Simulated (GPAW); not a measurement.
Set up this calculation in GPAW 26.7.0, as an ASE script.

| Quantity | Value |
| --- | --- |
| Task | single point |
| Functional | PBE |
| Potentials or basis | GPAW PAW data sets (gpaw-data 1.2.1) |
| Cutoff | 800 eV |
| Basis | pw |
| k mesh | 8 × 8 × 5 |
| Occupations | fermi-dirac, width 0.05 eV |
| Spin | no spin polarisation |
| Maxiter | 150 |

Bi2O3:

```xyz
5
Lattice="3.8535 0.0000 0.0000 -1.9268 3.3372 0.0000 0.0000 0.0000 5.9273" Properties=species:S:1:pos:R:3 pbc="T T T"
Bi    0.0050    2.2206    1.4733
Bi    1.9433    1.0996    4.5073
O    -0.0064    0.0334   -0.0493
O    -0.0066    2.1975    3.7802
O     1.9076    1.0734    2.1801
```

The cell comes from a database or a generator and needn't be the stable form of this composition.

The cell isn't the ideal one: atoms moved at random, drawn with an rms of 0.05 Å.

These files were run (other wordings do the same):

run.py

```python
from ase import Atoms
from ase.dft.bandgap import bandgap
from ase.io import write
from ase.units import GPa
from gpaw import GPAW, PW

atoms = Atoms(['Bi', 'Bi', 'O', 'O', 'O'],
              cell=[[3.8535231672, 0.0, 0.0],
                    [-1.9267615836, 3.3372489569, 0.0],
                    [0.0, 0.0, 5.9272598622]],
              scaled_positions=[[0.333987, 0.6654, 0.248558],
                                [0.669039, 0.329502, 0.760434],
                                [0.003337, 0.010019, -0.008325],
                                [0.327517, 0.658472, 0.63777],
                                [0.655842, 0.321654, 0.367805]],
              pbc=True)

calc = GPAW(mode=PW(800),
            xc='PBE',
            kpts={'size': (8, 8, 5), 'gamma': True},
            occupations={'name': 'fermi-dirac', 'width': 0.05},
            nbands=39,
            convergence={'density': 1e-05, 'energy': 1e-05},
            maxiter=150,
            txt='gpaw.txt')
atoms.calc = calc
energy = atoms.get_potential_energy()
forces = atoms.get_forces()
stress = atoms.get_stress()
calc.write('gs.gpw')
write('result.traj', atoms)
print(f'Energy: {energy:.6f} eV')
print('Forces (eV/A):')
print(forces.round(4))
print('Stress (GPa):', (stress / GPa).round(3))
print('Fermi level:', round(calc.get_fermi_level(), 4), 'eV')
print(f'Gap: {bandgap(calc)[0]:.4f} eV, direct: {bandgap(calc, direct=True)[0]:.4f} eV')
```

Potentials or basis: GPAW PAW data sets (gpaw-data 1.2.1), pw.

Run with:

```bash
$ OMP_NUM_THREADS=1 python run.py
```

It gave:

The pressure is 4.5 GPa. The largest force is 0.411 eV/Å and the band gap on the k mesh is 1.26 eV, indirect (least direct gap 1.69 eV).

Caveat: spin-orbit coupling is left out, which as a rule narrows the gap of such compounds by several tenths of an eV; an odd mesh through Γ misses points on the zone boundary, where band edges often lie.

It took 7.7 min on 1 thread of Arm Neoverse V2, with other jobs on the host, peak memory 0.72 GiB.
